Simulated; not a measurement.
# GeSbTe3: a faulty run and its cure

Someone meant to compute GeSbTe3 with PBEsol, plane waves and PAW and wrote this input.

```yaml
crystal:
  lattice:
    - [2.1034800504, 1.2144447733, 9.8714625907]
    - [-2.1034800504, 1.2144447733, 9.8714625907]
    - [0.0, -2.4288895466, 9.8714625907]
  atoms:
    - { symbol: Ge, position: [0.597823, 0.597823, 0.597823] }
    - { symbol: Sb, position: [0.3977, 0.3977, 0.3977] }
    - { symbol: Te, position: [0.99836, 0.99836, 0.99836] }
    - { symbol: Te, position: [0.792575, 0.792575, 0.792575] }
    - { symbol: Te, position: [0.213543, 0.213543, 0.213543] }
basis:
  ecutwfc: 420
kpoints:
  mp_grid: { grid: [12, 12, 12] }
hamiltonian:
  xc: pbesol
scf:
  occupations: { method: gaussian, width: 0.1 }
  max_iter: 1
output:
  forces: true
  stress: true
  eigenvalues: true
```

Command:

```bash
dft run input.yaml --threads 1 --pin off --max-ram 2560MiB --backend cpu --events-out ev --progress --plain --runs-dir out
```

The program printed (HF is the Harris–Foulkes energy, dr2 the density residual in eV):

```text
basis.fft_grid_basis auto: the FFT boxes are laid along the combinations [[1, 0, -1], [0, 1, -1], [0, 0, 1]] of the cell's own vectors, 4.207, 4.207 and 10.166 Å long. The dense box has 30×30×72 points. Along the cell's own vectors, as sized, it would have 72×72×72, 5.76 times as many. Of the 6 symmetry operations that the crystal satisfies within crystal.symmetry.tolerance (time reversal apart …
Pseudopotential: Ge, paw, valence charge 14, recommended cutoff 420 eV (normal)
Pseudopotential: Sb, paw, valence charge 15, recommended cutoff 420 eV (normal)
Pseudopotential: Te, paw, valence charge 16, recommended cutoff 420 eV (normal)
Crystal: 5 atoms, lattice volume = 151.303 Å³
Basis set: ecut = 420 eV, 2913 PW (Γ), FFT grids on a1−a3, a2−a3, a3, exchange–correlation on 60×60×144 points (8 copies of the dense FFT grid, shifted against one another)
Bands: 47, of which v1, the nominal top of the filled ones, is band 39 counted from 1 (38 counted from 0)
Symmetry: 6 space group operations
Space group: R3m (ITA 160), of the structure as read, at distance tolerance 5.3e-5 Å
k-points: 189 of 1728 (time reversal used)
PAW frozen core: Ge, regenerated for the run's functional, and the local potential with it (the file was generated under x = pbe(κ = 0.804, μ = 0.2195), c = pbe(β = 0.0667))
PAW frozen core: Sb, regenerated for the run's functional, and the local potential with it (the file was generated under x = pbe(κ = 0.804, μ = 0.2195), c = pbe(β = 0.0667))
PAW frozen core: Te, regenerated for the run's functional, and the local potential with it (the file was generated under x = pbe(κ = 0.804, μ = 0.2195), c = pbe(β = 0.0667))
Initial density: superposition of atomic densities, corrected by the library's trained network
SCF iter   1: HF=-31366.439770 eV  Δρ=2.93e-3  dr2=3.13e-2
Error: did not converge after 1 iterations: dr2 = 3.13e-2 (threshold 1.00e-7), under the density mixer `msr1`, which `scf.mixing.algorithm: auto` chose by the deck's other keys (type `scf.mixing.algorithm: msr1` to keep it); raise `scf.max_iter`, which need not help a stalled SCF …
```

Task: Name the fault and the cure.

Result: The fault is too few SCF iterations allowed. The limit came before the density residual met its threshold. The cure is a higher or no limit.

Fix:

```diff
 scf:
-  max_iter: 1
```

Result of the mended run: a largest force of 0.202 eV/Å, a pressure of -2.42 GPa.

The mended run took 84 s on 1 thread of Oxide Virtual Turin-like Processor (Zen 5) (shared host), peak memory 1.1 GiB.